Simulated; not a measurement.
**InGaAs₂ (P-4m2), zone-centre modes**

The calculation used DFT r2SCAN, scalar-relativistic, plane waves, PAW. Settings: plane waves to 500 eV, k-mesh 8×8×4 (Γ-centred), Gaussian smearing 0.03 eV. No spin polarisation.

Reference structure (relaxed at this level; it needn't be the usual structure):

```
CELL_PARAMETERS angstrom
4.15328 0.00000 0.00000
0.00000 4.15328 0.00000
0.00000 0.00000 11.84461
ATOMIC_POSITIONS crystal
In 0.00000 0.00000 0.25000
In 0.00000 0.00000 0.75000
Ga 0.50000 0.50000 0.00000
Ga 0.50000 0.50000 0.50000
As 0.50000 0.00000 0.38494
As 0.50000 0.00000 0.88494
As 0.00000 0.50000 0.11506
As 0.00000 0.50000 0.61506
```

Harmonic modes by finite displacements of 0.02 Å, without the LO–TO term. The cell doubles the primitive one, so its zone centre also holds the primitive cell's point q = (0, 0, 1/2).

(1) At this geometry, is the structure stable against these modes?

(2) List the wavenumbers in cm⁻¹.

Answers

(1) Yes: no mode is imaginary beyond 10 cm⁻¹, and only the three translations lie near zero.

(2) 0, 0, 0, 52, 52, 65, 65, 65, 65, 109, 124, 196, 208, 218, 218, 221, 221, 234, 234, 238, 238, 240, 243, 260.

Cost: 1 run of about 13 core-minutes, on Intel Xeon Platinum 8488C (Sapphire Rapids) (shared hosts).